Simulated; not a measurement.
# WSe2: relaxation

The task: find the equilibrium structure of WSe2.

Program: an electronic-structure code. Level of theory: DFT PBEsol, scalar-relativistic, plane waves, PAW. These are calculated values, not measurements.

**Measured values to compare with.**

“Random anion distribution in MSxSe2−x (M = Mo, W) crystals and nanosheets”, 2018, pmc:9078701 quotes, for a bulk crystal of WSe2: lattice constant a 3.282 ± 0.001 Å; lattice constant c 12.96 ± 0.01 Å.

How close the calculation comes is told below.

## (1) The starting structure

It takes space group P6_3/mmc (No. 194, hexagonal). Conventional cell: a = 3.290 Å, b = 3.290 Å, c = 12.970 Å, α = 90.00°, β = 90.00°, γ = 120.00°. W (site symmetry -6m2) has 6 Se at 2.53 Å as nearest neighbours. Se (site symmetry 3m) has 3 W at 2.53 Å as nearest neighbours.

As a file:

```xyz
6
Lattice="3.2900 0.0000 0.0000 -1.6450 2.8492 0.0000 0.0000 0.0000 12.9700" Properties=species:S:1:pos:R:3 pbc="T T T"
W     0.0000    1.8995    3.2425
W     1.6450    0.9497    9.7275
Se    0.0000    1.8995    8.0544
Se    1.6450    0.9497    1.5694
Se    0.0000    1.8995   11.4006
Se    1.6450    0.9497    4.9156
```

The structure comes from the Crystallography Open Database.

## (2) Quick check of gap, pressure and forces

Input file input.yaml:

```yaml
crystal:
  lattice:
    - [3.2899984505, 0.0, 0.0]
    - [-1.6449992252, 2.8492222365, 0.0]
    - [0.0, 0.0, 12.97]
  atoms:
    - { symbol: W, position: [0.3333333333, 0.6666666667, 0.25] }
    - { symbol: W, position: [0.6666666667, 0.3333333333, 0.75] }
    - { symbol: Se, position: [0.3333333333, 0.6666666667, 0.621] }
    - { symbol: Se, position: [0.6666666667, 0.3333333333, 0.121] }
    - { symbol: Se, position: [0.3333333333, 0.6666666667, 0.879] }
    - { symbol: Se, position: [0.6666666667, 0.3333333333, 0.379] }
basis:
  ecutwfc: 420
kpoints:
  mp_grid: { grid: [6, 6, 2] }
hamiltonian:
  xc: pbesol
  pseudopotentials: { kind: paw, paw: { folder: soft_1 } }
scf:
  occupations: { method: gaussian, width: 0.1 }
output:
  forces: true
  stress: true
  eigenvalues: true
```

Launch:

```console
dft run input.yaml --threads 4 --pin off --max-ram 8192MiB --backend cpu --events-out ev --progress --plain --runs-dir out
```

Standard output, shortened:

```text
Warning: <dir> the record states the generating functional pbe (its physics header spells it `PBE`), which answers neither for hamiltonian.xc's functional nor for the pbesol family's — results may be inconsistent (PPs are generated against a specific XC)
[...]
Warning: RAYON_NUM_THREADS=4 ignored (pool sized by the plan → 4); use --threads N
[...]
Pseudopotentials: kind: paw
Pseudopotential: W, paw, valence charge 14, recommended cutoff 420 eV (normal), <dir>
Pseudopotential: Se, paw, valence charge 16, recommended cutoff 420 eV (normal), <dir>
Functional definition: PBEsol
[...]
Crystal: 6 atoms, lattice volume = 121.580 Å³
Basis set: ecut = 420 eV, 2419 PW (Γ), exchange–correlation on 48×48×180 points (8 copies of the dense FFT grid, shifted against one another)
Bands: 56, of which v1, the nominal top of the filled ones, is band 46 counted from 1 (45 counted from 0)
Symmetry: 24 space group operations
Space group: P63/mmc (ITA 194), of the structure as read, at distance tolerance 5.0e-5 Å
k-points: 14 of 72
[...]
SCF iter   1: F=—  HF=-42216.721255 eV  |F-HF|=—  |Δ(HF+E_count)|=         —  Δρ=3.66e-2  dr2=5.78e0  ethr=3.10e-3  ⟨swp⟩=6.5  Hψ=2789  notcnv=0
[...]
SCF iter   9: F=-42215.586408 eV  HF=-42215.586408 eV  |F-HF|=3.89e-9  |Δ(HF+E_count)|=   1.51e-6  Δρ=7.64e-6  dr2=4.50e-8  ethr=1.09e-10  ⟨swp⟩=8.0  Hψ=3278  notcnv=0
[...]
SCF converged after 9 iterations
Free energy (F): -42215.586408 eV
[...]
E sigma→0 (E₀):  -42215.586408 eV
Fermi energy:    12.891511 eV
[...]
--- Forces (eV/Å), atoms counted from 1 ---
  atom   1  W     -0.00000000    -0.00000000    -0.00000000
  atom   2  W      0.00000000     0.00000000     0.00000000
  atom   3  Se    -0.00000000    -0.00000000     0.12763028
  atom   4  Se     0.00000000     0.00000000     0.12763028
  atom   5  Se    -0.00000000    -0.00000000    -0.12763028
  atom   6  Se     0.00000000     0.00000000    -0.12763028
[...]
--- Stress (GPa, compression-positive) ---
       -1.609506       0.000000      -0.000000
        0.000000      -1.609506       0.000000
       -0.000000       0.000000      -0.536917
  P = ⅓ Tr σ = -1.2520 GPa (-12.520 kbar)
--- Band table (eV; the first three rows and the last of 14) ---
[...]
```

Run time: 1.5 s. Hardware: 4 threads of Arm Neoverse V2, shared host; peak memory 0.5 GiB.

From the probe: pressure -1.3 GPa, largest force 0.13 eV/Å, gap on this mesh 0.94 eV. By this gap the next run takes a mesh of 9×9×2 and a smearing of 0.02 eV.

[end of part 1 of 2]
